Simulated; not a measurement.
Predict the output of the script below (the DFT code, driven from Python).

The script, `lucus2.py`:
```python
# -*- coding: utf-8 -*-
"""Dry run for LuCuS2: grids, bands and k-points."""

from dataclasses import dataclass
from dataclasses import replace

import dft as az


@dataclass(frozen=True)
class RunConfig:
    functional: str = "PBEsol"
    mesh: tuple[int, ...] = (6, 4, 2)
    smearing: str = "Fermi-Dirac"
    sigma: float = 0.05
    tolerance: float = 1e-08


opts = RunConfig()

system = (
    az.Lattice.of([3.872973, 0.0, 0.0], [0.0, 6.17937, 0.0], [0.0, 0.0, 13.070881])
    .atom("Lu", [0.248981, 0.747608, 0.634727])
    .atom("Lu", [0.748981, 0.752392, 0.365273])
    .atom("Lu", [0.751019, 0.247608, 0.865273])
    .atom("Lu", [0.251019, 0.252392, 0.134727])
    .atom("Cu", [0.744872, 0.367094, 0.543758])
    .atom("Cu", [0.244872, 0.132906, 0.456242])
    .atom("Cu", [0.255128, 0.867094, 0.956242])
    .atom("Cu", [0.755128, 0.632906, 0.043758])
    .atom("S", [0.749033, 0.510467, 0.705621])
    .atom("S", [0.249033, 0.989533, 0.294379])
    .atom("S", [0.250967, 0.010467, 0.794379])
    .atom("S", [0.750967, 0.489533, 0.205621])
    .atom("S", [0.748269, 0.988985, 0.540656])
    .atom("S", [0.248269, 0.511015, 0.459344])
    .atom("S", [0.251731, 0.488985, 0.959344])
    .atom("S", [0.751731, 0.011015, 0.040656])
)

setup = (
    system.calculation()
    .functional(opts.functional)
    .kpoints(*opts.mesh)
    .occupations(opts.smearing, width=opts.sigma)
    .scf(tolerance=opts.tolerance)
)
for repeats in [(1, 1, 1), (2, 1, 1), (2, 2, 1)]:
    told = replace(setup, crystal=system.supercell(*repeats)).session().plan(dry_run=True).describe()
    print(repeats, "bands", told.n_bands, "plane waves", tuple(told.n_pw_range), "k-points", len(told.kweights), "grid", tuple(told.fft_dense), "symmetry operations", told.n_sym_ops)
```

```console
$ python lucus2.py
DeckWarning: basis.ecutwfc = 420 eV, auto-derived from the records' recommended cutoffs: set by Lu (normal level)
(1, 1, 1) bands 128 plane waves (6048, 6155) k-points 24 grid (27, 45, 90) symmetry operations 4
(2, 1, 1) bands 256 plane waves (12180, 12262) k-points 24 grid (54, 45, 90) symmetry operations 8
(2, 2, 1) bands 512 plane waves (24412, 24514) k-points 24 grid (54, 90, 90) symmetry operations 16
```
(Warnings from the package without file and line, repeats left out.)

The structure comes from a database and needn't be a stable phase.

Cost: the run behind this (16 atoms in its input) took 3 s of wall time on one thread of Arm Neoverse V2. The host was shared, and the program was a development build.
